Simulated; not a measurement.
## ZrH as a strained film

Level of theory: DFT PBEsol, scalar-relativistic, plane waves, PAW. (420 eV cutoff, 16×16×10 k-mesh, Gaussian smearing of 0.10 eV, no spin polarisation)

Starting point, cell and atoms relaxed:

```
CELL_PARAMETERS angstrom
3.19028 0.00000 0.00000
0.00000 3.19028 0.00000
0.00000 0.00000 4.99051
ATOMIC_POSITIONS crystal
Zr 0.00000 0.50000 0.00000
Zr 0.50000 0.00000 0.50000
H 0.00000 0.00000 0.75000
H 0.00000 0.00000 0.25000
```

The a-b plane is strained alike in both directions, as on a substrate, while c and the atoms relax within the symmetry that the strain leaves. Stress is positive in compression; energies are free energies at the smearing used, per atom. In a metal the modulus and the response of c depend on the k mesh and the smearing, and in simple metals such as Al they can be off by tens of per cent.

| strain (%) | c (Å) | σ in plane (GPa) | ΔE (meV/atom) |
| --- | --- | --- | --- |
| -3.0 | 5.1409 | 5.07 | 11.86 |
| -2.0 | 5.0913 | 3.32 | 5.23 |
| -1.0 | 5.0420 | 1.64 | 1.32 |
| +0.0 | 4.9905 | 0.06 | 0.00 |
| +1.0 | 4.9403 | -1.43 | 1.12 |
| +2.0 | 4.8853 | -2.68 | 4.40 |
| +3.0 | 4.8270 | -3.73 | 9.48 |

Problem. Get the biaxial modulus twice, from the stresses and from the energies of the innermost pair.

Solution. From stress: M = −Δσ/Δε = (1.64 − (-1.43)) / 0.020 = 153 GPa. Two in-plane directions each store σε/2, so the energy density is Mε²: M = (mean ΔE)/(V ε²) = 1.22 meV / (12.698 Å³ × 0.010²) × 0.16022 GPa Å³/meV = 154 GPa. The two agree.

Problem. How well does Mε², with M from the stresses, predict the outermost points?

Solution. 10.9 meV predicted against 11.9 computed at -3.0 %; 10.9 meV predicted against 9.5 computed at +3.0 %. Compression costs more than stretching, the usual sign of bonds that stiffen as they shorten.

Problem. How does c respond, and up to what thickness can a film with 1 % or 2 % misfit stay coherent on a thick substrate?

Solution. c answers with ε_c = −1.02 ε. In an isotropic solid that ratio is 2ν/(1 − ν), so ν = r/(2 + r) = 0.34. A film of thickness h stores Mε²h per area, 15.3 mJ/m² per nm at 1 %. The Matthews–Blakeslee balance for pure edge misfit dislocations, h = b/(8πf(1 + ν)) × (ln(h/b) + 1), with b taken as the in-plane vector a = 3.19 Å, solved by iteration, gives 3.1 nm at f = 1 % and 1.0 nm at 2 %. This is an isotropic estimate in which the moduli cancel; the real Burgers vector, glide system, anisotropy and slow kinetics can shift it by a factor of a few, mostly upward.

Wall-clock times with 4 atoms in the input, where recorded: PBEsol single point, 11 s on one thread of Arm Neoverse V1; PBEsol cell relaxation (6 runs), 40 to 55 s each on one thread of Arm Neoverse V2. Launch command: `dft run input.yaml --threads 1 --pin off --max-ram 2560MiB --backend cpu --events-out ev --progress --plain --runs-dir out`. The times give a sense of scale, and aren't a controlled comparison. The hosts were shared, and the program was a development build.
